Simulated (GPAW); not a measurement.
# ZrN (Fm-3m) in GPAW: further runs, part 3 of 3

GPAW 26.7.0. The steps go on from the part before.

## Step 4: Band structure, MS2, spin-orbit coupling, no magnetisation

run.py

```python
import numpy as np
from ase.dft.bandgap import bandgap
from ase.io import read, write
from ase.units import GPa
from gpaw import GPAW, PW
from gpaw.spinorbit import soc_eigenstates

atoms = read('ZrN.cif')

calc = GPAW(mode=PW(800),
            xc='MGGA_X_MS2+GGA_C_REGTPSS',
            kpts={'size': (8, 8, 8), 'gamma': True},
            occupations={'name': 'fermi-dirac', 'width': 0.05},
            nbands=19,
            convergence={'density': 1e-05, 'energy': 1e-05},
            maxiter=150,
            txt='gpaw.txt')
atoms.calc = calc
energy = atoms.get_potential_energy()
forces = atoms.get_forces()
stress = atoms.get_stress()
calc.write('gs.gpw')
write('result.traj', atoms)
print(f'Energy: {energy:.6f} eV')
print('Forces (eV/A):')
print(forces.round(4))
print('Stress (GPa):', (stress / GPa).round(3))
print('Fermi level:', round(calc.get_fermi_level(), 4), 'eV')
print(f'Gap: {bandgap(calc)[0]:.4f} eV, direct: {bandgap(calc, direct=True)[0]:.4f} eV')

path = atoms.cell.bandpath('GXWKGLUWLK,UX', npoints=100, eps=1e-4)
bs_calc = calc.fixed_density(kpts=path, symmetry='off', nbands=28,
                             convergence={'bands': 'CBM+6.0', 'eigenstates': 1e-6}, txt='bands.txt')
bs = bs_calc.band_structure()
bs.write('bs.json')
print(f'Gap on the path: {bandgap(bs_calc)[0]:.4f} eV')

soc = soc_eigenstates(bs_calc, theta=54.7, phi=45, ignore_xc_potential=True)
np.savetxt('soc_bands.dat', soc.eigenvalues(), fmt='%.4f')
mesh = soc_eigenstates('gs.gpw', theta=54.7, phi=45, ignore_xc_potential=True)
np.savetxt('soc_mesh.dat', mesh.eigenvalues(), fmt='%.4f')
print('Fermi level with spin-orbit coupling:', round(mesh.fermi_level, 4), 'eV')
```

ZrN.cif

```cif
data_ZrN
_cell_length_a 3.25269119
_cell_length_b 3.25269119
_cell_length_c 3.25269119
_cell_angle_alpha 60.00000000
_cell_angle_beta 60.00000000
_cell_angle_gamma 60.00000000
_space_group_name_H-M_alt 'P1'
_space_group_name_Hall 'P 1'
_space_group_IT_number 1
loop_
_space_group_symop_operation_xyz
'x,y,z'
loop_
_atom_site_label
_atom_site_type_symbol
_atom_site_symmetry_multiplicity
_atom_site_Wyckoff_symbol
_atom_site_fract_x
_atom_site_fract_y
_atom_site_fract_z
_atom_site_occupancy
Zr1 Zr 1 a 0.5000000000 0.5000000000 0.5000000000 1
N1 N 1 a 0.0000000000 0.0000000000 0.0000000000 1
```

Potentials or basis: GPAW PAW data sets (gpaw-data 1.2.1), pw.

Run with:

```
> OMP_NUM_THREADS=1 python run.py
```

gpaw.txt:

```text
__  _  _
 | _ |_)|_||  |
 |__||  | ||/\| - 26.7.0

Input parameters:
  mode=PW(ecut=800.0),
  convergence={'density': 1e-05, 'energy': 1e-05},
  kpts=MonkhorstPack(size=(8, 8, 8), gamma=True),
  maxiter=150,
  nbands=19,
  occupations=Occupations(name='fermi-dirac', width=0.05),
  xc=XC(name='MGGA_X_MS2+GGA_C_REGTPSS')

Diagonalizing LCAO Hamiltonian
Converting LCAO to pw mode

                 Zr

       N

Atoms  # Å, Bohr magnetons
|   | symbol |        x |        y |        z |    initial magnetic moments |
|---|--------|----------|----------|----------|-----------------------------|
| 0 |     Zr | 3.252691 | 1.877942 | 1.327906 | ( 0.0000,  0.0000,  0.0000) |
| 1 |      N | 0.000000 | 0.000000 | 0.000000 | ( 0.0000,  0.0000,  0.0000) |

Unit cell  # Å
| periodic |        x |        y |        z |  lengths |    angles |
|----------|----------|----------|----------|----------|-----------|
|      yes | 3.252691 | 0.000000 | 0.000000 | 3.252691 | 60.000000 |
|      yes | 1.626346 | 2.816913 | 0.000000 | 3.252691 | 60.000000 |
|      yes | 1.626346 | 0.938971 | 2.655811 | 3.252691 | 60.000000 |

Number of symmetries: 48
Symmetry operations  # r_c * U_cc + t_c -> r_c
|    | kind |            matrix            |
|----|------|------------------------------|
|  0 |  σ   |  1, 0, 0,  1, 0,-1,  1,-1, 0 |
|  1 |  C2  |  1, 0, 0,  1,-1, 0,  1, 0,-1 |
|  2 |  E   |  1, 0, 0,  0, 1, 0,  0, 0, 1 |
|  3 |  σ   |  1, 0, 0,  0, 0, 1,  0, 1, 0 |
|  4 |  C4  |  1, 0,-1,  1, 0, 0,  1,-1, 0 |
|  5 |  S6  |  1, 0,-1,  1,-1, 0,  1, 0, 0 |
|  6 |  σ   |  1, 0,-1,  0, 1,-1,  0, 0,-1 |
[... 162 lines left out ...]
  ecut: 6400.0  # eV

xc functional:
  name: MGGA_X_MS2+GGA_C_REGTPSS with 2 nearest neighbor stencil

convergence criteria:
[... 6 lines left out ...]
|iter     | |      energy | eigst |  dens |
|---------|-|-------------|-------|-------|
|iter:   1| |  -46.670943 | +0.37 |       |
|iter:   2| |  -20.678418 | -0.52 | -0.89 |
|iter:   3| |  -19.906661 | -1.31 | -0.96 |
|iter:   4| |  -20.107745 | -2.01 | -1.38 |
|iter:   5| |  -20.108588 | -2.13 | -1.55 |
|iter:   6| |  -20.103316 | -2.72 | -2.02 |
|iter:   7| |  -20.104967 | -4.06 | -2.44 |
|iter:   8| |  -20.104774 | -4.64 | -2.83 |
|iter:   9| |  -20.104718 | -5.51 | -3.04 |
|iter:  10| |  -20.104727c| -5.82 | -3.40 |
|iter:  11| |  -20.104725c| -6.87 | -3.93 |
|iter:  12| |  -20.104725c| -8.21c| -4.69 |
|iter:  13| |  -20.104725c| -8.53c| -5.16c|

Converged in 13 steps
Energy contributions relative to reference atoms: (reference = -99375.292739)

Energy contributions:
  Kinetic:          13.906614
  Coulomb:         -15.825673
  Zero:              0.306969
  External:          0.000000
  Xc:              -18.488283
  Entropy:          -0.008704
  Spinorbit:         0.000000
  ----------------------------
  Free energy:     -20.109077
  Extrapolated:    -20.104725

dipole moment: (-16.165389, -9.333092, -6.599492)  # |e|*Ang

Fermi level: 12.837
Eigenvalues  # (at kpt = [0.000, 0.000, 0.000])
| band index |      eig [eV] | occ [0-2] |
|------------|---------------|-----------|
|          0 |       -38.141 |     2.000 |
|        ... |               |           |
|          3 |       -15.213 |     2.000 |
|          4 |        -4.480 |     2.000 |
|          5 |         9.984 |     2.000 |
|          6 |         9.984 |     2.000 |
|          7 |         9.984 |     2.000 |
|          8 |        12.471 |     1.999 |
[... 8 lines left out ...]
|         17 |        35.449 |     0.000 |
|         18 |        37.927 |     0.000 |

No gap
No difference between direct/indirect transitions

Forces  # eV/Ang
|        x |       y |       z |
|----------|---------|---------|
|  0.00000 | 0.00000 | 0.00000 |  # Zr   0
| -0.00000 | 0.00000 | 0.00000 |  # N    1

Stress tensor  # eV/Ang^3
|         x |         y |         z |
|-----------|-----------|-----------|
|  0.035436 |  0.000000 | -0.000000 |
| -0.000000 |  0.035436 | -0.000000 |
| -0.000000 | -0.000000 |  0.035436 |

# Writing to gs.gpw (mode='')
```

stdout:

```text
Energy: -20.104725 eV
Forces (eV/A):
[[ 0.  0.  0.]
 [-0.  0.  0.]]
Stress (GPa): [ 5.677  5.677  5.677 -0.    -0.     0.   ]
Fermi level: 12.837 eV
Gap: 0.0000 eV, direct: 0.0000 eV
Gap on the path: 0.0000 eV
Fermi level with spin-orbit coupling: 12.8352 eV
```

bands.txt:

```text
Diagonalizing LCAO Hamiltonian
Converting LCAO to pw mode
convergence criteria:
- Maximum integral of absolute [eigenst]ate change: 1e-06 eV^2 / valence electron
maximum number of iterations: 150

SCF iterations
|iter     | |      energy | eigst |  dens |
|---------|-|-------------|-------|-------|
[... 104 lines left out ...]
         [0.3875    , 0.3875    , 0.725     ],
         [0.375     , 0.375     , 0.75      ],
         [0.625     , 0.25      , 0.625     ],
         [0.60416667, 0.20833333, 0.60416667],
         [0.58333333, 0.16666667, 0.58333333],
         [0.5625    , 0.125     , 0.5625    ],
         [0.54166667, 0.08333333, 0.54166667],
         [0.52083333, 0.04166667, 0.52083333],
         [0.5       , 0.        , 0.5       ]])),
  maxiter=150,
  nbands=28,
  occupations=Occupations(name='fermi-dirac', width=0.05),
  symmetry=Symmetry(point_group=False, time_reversal=False),
  xc=XC(name='MGGA_X_MS2+GGA_C_REGTPSS')
```

What came out:

```yaml
Free_energy: -20.1091 eV
Pressure: -5.7 GPa
Band_gap_along_the_path: none (metal or under the smearing width)
```

Levels at the corners of the path, in eV from the Fermi level:
```tsv
point	band 13	band 14	band 15	band 16	band 17	band 18	band 19	band 20
Γ	-2.83	-2.83	-2.83	-2.83	-0.39	-0.39	-0.39	-0.39
X	-3.49	-3.49	-3.43	-3.43	-3.32	-3.32	3.52	3.52
W	-5.05	-5.05	-4.89	-4.89	1.00	1.00	1.03	1.03
K	-5.00	-5.00	-4.62	-4.62	-0.73	-0.73	3.42	3.42
Γ	-2.83	-2.83	-2.83	-2.83	-0.39	-0.39	-0.39	-0.39
L	-5.83	-5.83	-5.82	-5.82	3.03	3.03	3.10	3.10
U	-5.00	-5.00	-4.62	-4.62	-0.73	-0.73	3.42	3.42
W	-5.05	-5.05	-4.89	-4.89	1.00	1.00	1.03	1.03
L	-5.83	-5.83	-5.82	-5.82	3.03	3.03	3.10	3.10
K	-5.00	-5.00	-4.62	-4.62	-0.73	-0.73	3.42	3.42
U	-5.00	-5.00	-4.62	-4.62	-0.73	-0.73	3.42	3.42
X	-3.49	-3.49	-3.43	-3.43	-3.32	-3.32	3.52	3.52
```

Caveat: spin-orbit coupling was added after a scalar SCF, so levels and gaps hold it while energy, forces, pressure and moments don't; this program's spin-orbit splittings come out too wide for heavy elements; the PAW data sets were made with another functional, which shifts forces and pressure a little.

## Step 5: Band structure, PBE+U

run.py, as its differences from that of step 4:

```diff
@@ -1,2 +1 @@
-import numpy as np
 from ase.dft.bandgap import bandgap
@@ -5,3 +4,2 @@
 from gpaw import GPAW, PW
-from gpaw.spinorbit import soc_eigenstates
 
@@ -10,5 +8,6 @@
 calc = GPAW(mode=PW(800),
-            xc='MGGA_X_MS2+GGA_C_REGTPSS',
+            xc='PBE',
             kpts={'size': (8, 8, 8), 'gamma': True},
             occupations={'name': 'fermi-dirac', 'width': 0.05},
+            setups={'Zr': ':d,2.0'},
             nbands=19,
@@ -36,7 +35 @@
 print(f'Gap on the path: {bandgap(bs_calc)[0]:.4f} eV')
-
-soc = soc_eigenstates(bs_calc, theta=54.7, phi=45, ignore_xc_potential=True)
-np.savetxt('soc_bands.dat', soc.eigenvalues(), fmt='%.4f')
-mesh = soc_eigenstates('gs.gpw', theta=54.7, phi=45, ignore_xc_potential=True)
-np.savetxt('soc_mesh.dat', mesh.eigenvalues(), fmt='%.4f')
-print('Fermi level with spin-orbit coupling:', round(mesh.fermi_level, 4), 'eV')
```

ZrN.cif is that of step 4.

Run with:

```
> OMP_NUM_THREADS=1 python run.py
```

It converged, with:

| Quantity | Value |
| --- | --- |
| Free energy | -17.6913 eV |
| Pressure | 2.5 GPa |
| Band gap along the path | none (metal or under the smearing width) |

Levels at the corners of the path, in eV from the Fermi level:
```tsv
point	band 6	band 7	band 8	band 9	band 10	band 11
Γ	-2.87	-2.87	-2.87	-0.32	-0.32	-0.32
X	-4.89	-3.47	-3.41	-3.41	3.55	4.71
W	-5.56	-4.98	-4.98	1.00	1.00	4.72
K	-5.69	-5.02	-4.59	-0.75	3.44	3.82
Γ	-2.87	-2.87	-2.87	-0.32	-0.32	-0.32
L	-7.85	-5.73	-5.73	3.01	3.22	3.22
U	-5.69	-5.02	-4.59	-0.75	3.44	3.82
W	-5.56	-4.98	-4.98	1.00	1.00	4.72
L	-7.85	-5.73	-5.73	3.01	3.22	3.22
K	-5.69	-5.02	-4.59	-0.75	3.44	3.82
U	-5.69	-5.02	-4.59	-0.75	3.44	3.82
X	-4.89	-3.47	-3.41	-3.41	3.55	4.71
```

Caveat: U without spin polarisation on a metal has little footing.

## Step 6: The runs side by side

| task | level | potentials or basis | spin | U | band path | band points | spin axis theta (degrees) | spin axis phi (degrees) | pressure (GPa) |
| --- | --- | --- | --- | --- | --- | --- | --- | --- | --- |
| equation of state | revPBE+D4 | the program's PAW data sets (release 1.2.1) made for this functional, pw | off | - | - | - | - | - | - |
| band structure | SCAN | GPAW PAW data sets (gpaw-data 1.2.1), pw | SOC, no magnetisation | - | GXWKGLUWLK,UX | 80 | 0 | 0 | -4.5 |
| band structure | MS2 | GPAW PAW data sets (gpaw-data 1.2.1), pw | SOC, no magnetisation | - | GXWKGLUWLK,UX | 100 | 54.7 | 45 | -5.7 |
| band structure | PBE+U | GPAW PAW data sets (gpaw-data 1.2.1), pw | off | Zr d U = 2 eV | GXWKGLUWLK,UX | 100 | - | - | 2.5 |

Alike in all rows: cell as given; k mesh 8 × 8 × 8; cutoff (eV) 800; smearing fermi-dirac 0.05 eV.

Caveats: spin-orbit coupling was added after a scalar SCF, so levels and gaps hold it while energy, forces, pressure and moments don't (some runs); this program's spin-orbit splittings come out too wide for heavy elements (some runs); the PAW data sets were made with another functional, which shifts forces and pressure a little (some runs); U without spin polarisation on a metal has little footing (some runs).

Absolute energies hang on the potentials; compare differences alone.
